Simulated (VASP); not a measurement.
CuPd (Skaergaardite): relaxation of cell and atoms with LDA

CuPd (Skaergaardite):

```
Cu Pd
1.0
     2.93213    0.00000    0.00000
     0.00000    2.93213    0.00000
     0.00000    0.00000    2.93213
Cu Pd
1 1
Direct
  0.00000 0.00000 0.00000
  0.50000 0.50000 0.50000
```

| Quantity | Value |
| --- | --- |
| Program | VASP 6.6.1 |
| Task | relaxation of cell and atoms |
| Functional | LDA |
| Potentials or basis | VASP PAW LDA potentials, release 64 (Cu, Pd) |
| Cutoff | 600 eV |
| k mesh | 12 × 12 × 12 |
| Occupations | methfessel-paxton, width 0.1 eV |
| Spin | no spin polarisation |
| Further INCAR settings | ALGO = Normal; EDIFF = 1e-07; IBRION = 2; EDIFFG = -0.005; NSW = 90; ISIF = 3 |

```json
{"Relaxed volume": "12.61 Å³/atom", "Relaxed cell": "a = 2.932 Å, b = 2.932 Å, c = 2.932 Å, α = 90.00°, β = 90.00°, γ = 90.00°", "Space group after relaxing (to 0.05 Å)": "Pm-3m (No. 221)", "Energy gained by relaxing": "0.0 meV/atom", "Ionic steps": "3", "Pressure after relaxing": "0.0 GPa", "Band gap on the k mesh": "none (metal or under the smearing width)"}
```

Final structure:
```yaml
crystal:
  lattice:
    - [2.93235, 0.00000, 0.00000]
    - [0.00000, 2.93235, 0.00000]
    - [0.00000, 0.00000, 2.93235]
  atoms:
    - { symbol: Cu, position: [0.00000, 0.00000, 0.00000] }
    - { symbol: Pd, position: [0.50000, 0.50000, 0.50000] }
```

Levels at points of the mesh, in eV from the Fermi level:
```csv
k point,band 7,band 8,band 9,band 10,band 11,band 12,band 13,band 14
"(0.00, 0.00, 0.00)",-1.16,-1.16,-0.07,-0.07,-0.07,9.18,9.18,9.18
"(0.50, 0.00, 0.00)",-2.13,-2.13,-1.74,-1.01,-0.63,1.27,15.00,16.52
"(0.50, 0.50, 0.00)",-1.06,-0.16,0.08,0.08,0.80,0.80,7.28,7.33
"(0.50, 0.50, 0.50)",-1.32,-1.32,-0.10,-0.10,6.65,8.24,8.24,8.24
```

Wall time 36 s on 1 thread of Intel(R) Xeon(R) Platinum 8488C (Sapphire Rapids), with other jobs on the host, peak memory 0.16 GiB.
